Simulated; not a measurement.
**Trial structures of SbS: starts and ends**

All numbers below come from an electronic-structure code, DFT PBE, scalar-relativistic, plane waves, PAW. Settings: cutoff 420 eV, Γ-centred meshes spaced at most about 0.3 Å⁻¹, and about 0.25 Å⁻¹ or finer for metals (2π included), Gaussian smearing. No spin polarisation in the final relaxations.

Each guess was relaxed in cell and atoms at zero pressure, within the symmetry of its start. Temperature and zero-point effects are left out. Coordination counts S atoms around Sb (those within 1.25 times the shortest such distance or 1.15 times the sum of covalent radii; a plus sign parts nearer from farther groups; the shortest distance is added where it is long for a bond).

```
guess                 made from  start group  V start (Å³/atom)                 end group  V end (Å³/atom)  coordination at the end  gap on mesh (eV)  E over the lowest end (meV/atom)
    1  a Materials Project cell          P-1               49.9                       P-1             50.3                   Sb 1+2                 0                                 0
    2               random cell         Immm               31.4                      Immm             23.4                     Sb 6                 0                                96
    3               random cell       I4/mmm               32.1         Fm-3m (rock salt)             24.2          Sb 6 from 2.9 Å                 0                               131
    4               random cell        Pm-3m               31.0  Pm-3m (caesium chloride)             21.2          Sb 8 from 3.0 Å                 0                               239
    5               random cell       P4/mmm               30.4                         ?                ?                        ?                 ?                                 ?
```

Guess 5 as it starts:

```
CELL_PARAMETERS angstrom
3.91411 0.00000 0.00000
0.00000 3.91411 0.00000
0.00000 0.00000 3.96368
ATOMIC_POSITIONS crystal
Sb 0.50000 0.50000 0.50000
S 0.50000 0.50000 0.00000
```

Question: Predict the end of this guess and its energy over the lowest end.

Answer: It ends in space group P4/mmm (No. 123), with a = 3.026 Å, c = 5.398 Å, 24.7 Å³/atom and no gap. It lies 0.35 eV/atom over the lowest end, above guess 4 and so the highest of the set. Counting S atoms around Sb, this end has Sb 2 and the lowest (guess 1) has Sb 1+2. This end holds Sb–Sb nets (shortest 3.03 Å); in the lowest (guess 1) the shortest Sb–Sb distance is 3.22 Å, near bonding range too.

```cif
data_structure
_symmetry_space_group_name_H-M 'P4/mmm'
_symmetry_Int_Tables_number 123
_cell_length_a 3.0258
_cell_length_b 3.0258
_cell_length_c 5.3978
_cell_angle_alpha 90.000
_cell_angle_beta 90.000
_cell_angle_gamma 90.000
_cell_volume 49.42
loop_
_atom_site_label
_atom_site_type_symbol
_atom_site_symmetry_multiplicity
_atom_site_Wyckoff_symbol
_atom_site_fract_x
_atom_site_fract_y
_atom_site_fract_z
_atom_site_occupancy
Sb1 Sb 1 d 0.50000 0.50000 0.50000 1
S1 S 1 c 0.50000 0.50000 0.00000 1
```

The zero of energy is the elements' standard structures at the same level; no fitted shifts are applied.

Question: Is the lowest end bound against the elements?

Answer: Yes: its formation energy is −0.05 eV/atom. Whether it is stable depends on the other phases of the system, which aren't compared here.

No dispersion correction is applied, so the spacing and binding between layers, chains or molecules are poorly described (P-1), and this can change margins and order among such cells. These runs have no spin–orbit coupling, which can matter for Sb. In Immm, Fm-3m, Pm-3m, P4/mmm an odd number of electrons in the primitive cell allows no gap without spin; a larger cell or a magnetic state could open one. A magnetic state wasn't ruled out in cells without spin, among them Fm-3m. The reference form of S is held partly by dispersion forces, which this level lacks. Cells relaxed within their symmetry can be saddle points. Some types were kept out of the candidates beforehand, so the set may lack a known form.

Timing: 5 of the runs behind this (PBE cell relaxation; inputs of 2 to 4 atoms) took 37 s to 28 min of wall time each (median 2.4 min), on one thread of AMD EPYC (Zen 3). Launch command: `dft run input.yaml --threads 1 --pin off --max-ram 2560MiB --backend cpu --events-out ev --progress --plain --runs-dir out`. The hosts were shared with other jobs. The program was a development build.
